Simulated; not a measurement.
A sublattice moved along a line in Al2O3

Theory: DFT LDA, scalar-relativistic, plane waves, PAW. The runs took a 420 eV cutoff, a Γ-centred 12×12×4 mesh and Gaussian smearing (0.05 eV). No spin polarisation. Energies are free energies at this smearing, counted from the undisturbed cell; pressure is positive in compression.

The starting cell (relaxed at this level; this form isn't the usual structure):

```
Al O
1.0
     2.83811    0.00000    0.00000
    -1.41905    2.45787    0.00000
     0.00000    0.00000    9.33995
Al O
2 3
Direct
  0.00000 0.00000 0.14696
  0.00000 0.00000 0.85304
  0.33333 0.66667 0.21842
  0.66667 0.33333 0.00000
  0.33333 0.66667 0.78158
```

The cell holds layers and no dispersion correction was added, so their binding is poorly described.

Every O atom is moved by x along the Cartesian unit vector (0.000, 0.000, 1.000); the cell and all other atoms stay fixed.

```csv
x (Å),ΔE (meV/cell)
-0.3000,1680.9
-0.1500,435.8
0.0000,0.0
0.0375,27.5
0.0750,109.8
0.1125,246.3
0.1875,676.6
0.2250,966.5
0.2625,1302.6
```

Task: Predict the gap on the mesh (eV) at each point.

Result:
```
  x (Å) gap on the mesh (eV)
-0.3000                  0.81
-0.1500                  3.78
 0.0000                  5.18
 0.0375                  5.05
 0.0750                  4.72
 0.1125                  4.28
 0.1875                  3.06
 0.2250                  2.31
 0.2625                  1.55
```

Cost: 9 runs of about 1.2 core-minutes in all, on Intel Xeon Platinum 8259CL (Skylake/Cascade Lake) (shared hosts).